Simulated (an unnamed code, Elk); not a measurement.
# Core levels of ScPt

```yaml
crystal:
  lattice:
    - [3.27000, 0.00000, 0.00000]
    - [0.00000, 3.27000, 0.00000]
    - [0.00000, 0.00000, 3.27000]
  atoms:
    - { symbol: Sc, position: [0.50000, 0.50000, 0.50000] }
    - { symbol: Pt, position: [0.00000, 0.00000, 0.00000] }
```

Atoms are numbered in the order listed.

The conventional cell has a = 3.270 Å, b = 3.270 Å, c = 3.270 Å, α = 90.00°, β = 90.00°, γ = 90.00°. Sc (atom 1) has 8 Pt at 2.83 Å as nearest neighbours. Pt (atom 2) is surrounded by 8 Sc at 2.83 Å.

The cell is COD entry 1537628, as deposited and not checked against the literature; nothing was relaxed.

Spin polarisation is left out, and whether a magnetic state lies lower isn't shown here.

Level of theory: Elk 11.2.3 with local patches, DFT, PBE, all-electron APW+lo, Dirac cores, scalar-relativistic bands.

Numerical set-up: a Γ-centred 9×9×9 k mesh, Fermi–Dirac smearing of 0.0816 eV, R·Kmax = 8 on the mean sphere radius, lmax = 10, no spin polarisation; the unnamed code's LAPW agrees with Elk's plain run of this crystal in finding no gap (where the two part, Elk's levels and gaps are left out).

Levels are Kohn–Sham eigenvalues in eV below the Fermi level. Cores are solved by the Dirac equation on point nuclei, without Breit or QED terms; the bands are scalar-relativistic. These are initial-state values: measured binding energies are usually larger (except deep s levels of the heaviest atoms), while splittings and shifts carry over better.

Sc1 (sphere radius 2.28 bohr, 18.95 e inside): 1s 4391.1, 2s 468.93, 2p1/2 385.93, 2p3/2 381.29
Pt2 (sphere radius 2.65 bohr, 77.08 e inside): 1s 78313.1, 2s 13744.8, 2p1/2 13171.5, 2p3/2 11442.2, 3s 3226.3, 3p1/2 2969.4, 3p3/2 2589.2, 3d3/2 2162.4, 3d5/2 2080.5, 4s 691.07, 4p1/2 582.15, 4p3/2 491.60, 4d3/2 313.44, 4d5/2 296.61, 5s 98.53

Q: What are the spin–orbit splittings of the core shells of Pt2?

A: 2p 1729.3 eV, 3p 380.2 eV, 3d 81.9 eV, 4p 90.5 eV, 4d 16.8 eV.

Shifts from these values (positive: deeper below the Fermi level) under changes of the run:

```json
{"change": "functional LDA", "Sc1 1s (eV)": "-12.28", "Sc1 2p3/2 (eV)": "-0.41", "Pt2 1s (eV)": "-63.62", "Pt2 5s (eV)": "+0.10"}
{"change": "functional PBEsol", "Sc1 1s (eV)": "-5.72", "Sc1 2p3/2 (eV)": "-0.36", "Pt2 1s (eV)": "-27.78", "Pt2 5s (eV)": "+0.03"}
{"change": "volume scaled by 0.97", "Sc1 1s (eV)": "-0.13", "Sc1 2p3/2 (eV)": "-0.13", "Pt2 1s (eV)": "+0.07", "Pt2 5s (eV)": "+0.09"}
{"change": "volume scaled by 0.9405", "Sc1 1s (eV)": "-0.26", "Sc1 2p3/2 (eV)": "-0.26", "Pt2 1s (eV)": "+0.15", "Pt2 5s (eV)": "+0.18"}
{"change": "volume scaled by 1.06", "Sc1 1s (eV)": "+0.24", "Sc1 2p3/2 (eV)": "+0.24", "Pt2 1s (eV)": "-0.13", "Pt2 5s (eV)": "-0.16"}
{"change": "volume scaled by 1.03", "Sc1 1s (eV)": "+0.12", "Sc1 2p3/2 (eV)": "+0.12", "Pt2 1s (eV)": "-0.07", "Pt2 5s (eV)": "-0.08"}
```

Wall times with 2 atoms in the input: unnamed code, 39 s, on one thread of Arm Neoverse N1 (where recorded). Some hosts were shared, so the times are rough. The unnamed code was a development build.
